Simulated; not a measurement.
The system is BiSe.

```xyz
2
Lattice="0.0000 2.9950 2.9950 2.9950 0.0000 2.9950 2.9950 2.9950 0.0000" Properties=species:S:1:pos:R:3 pbc="T T T"
Bi    0.0000    0.0000    0.0000
Se    2.9950    2.9950    2.9950
```

Measurements of this composition are mostly on another form, of space group No. 164.

| Property | Result |
| --- | --- |
| Program | unnamed code |
| Task | relaxation of cell and atoms |
| Functional | RPBE |
| Potentials or basis | built-in PAW |
| Cutoff | 420 eV (not typed: the program's choice for these potentials) |
| k mesh | 8 × 8 × 8 |
| Occupations | fermi-dirac, width 0.05 eV |
| Spin | no spin polarisation |

At the start: volume 26.87 Å³/atom.

Task: Where does the relaxation end?

Result: It ends after 5 steps and the volume is 30.14 Å³/atom (+12.2 %); space group Fm-3m (No. 225, to 0.05 Å).

Step by step:
| step | energy change (eV) | largest force (eV/Å) | volume (Å³) |
| --- | --- | --- | --- |
| 1 | 0.0000 | 0.0000 | 53.73 |
| 2 | -0.1302 | 0.0000 | 61.98 |
| 3 | -0.1372 | 0.0000 | 60.60 |
| 4 | -0.1375 | 0.0000 | 60.27 |
| 5 | -0.1382 | 0.0000 | 60.27 |

Final structure:
```
Bi Se
1.0
     0.00000    3.11195    3.11195
     3.11195    0.00000    3.11195
     3.11195    3.11195    0.00000
Bi Se
1 1
Direct
  0.00000 0.00000 0.00000
  0.50000 0.50000 0.50000
```

Caveat: the plane-wave basis is chosen anew once the cell has moved, so the energies of steps on either side of that aren't comparable; the volume moved by +12 % from the deposited cell, more than functionals usually miss; the PAW data sets come from PBE, with cores solved anew for the run's functional, which leaves a small shift of forces and pressure.

Timing: the RPBE cell relaxation behind this (2 atoms in its input) took 3.5 s on 2 threads of Intel Xeon 6975P-C (Granite Rapids), with a peak memory of 0.43 GiB. The command was `dft run input.yaml --threads 2 --pin off --max-ram 5632MiB --backend cpu --events-out ev --progress --plain --runs-dir out`. The host was shared, so the time is rough. The program was a development build.
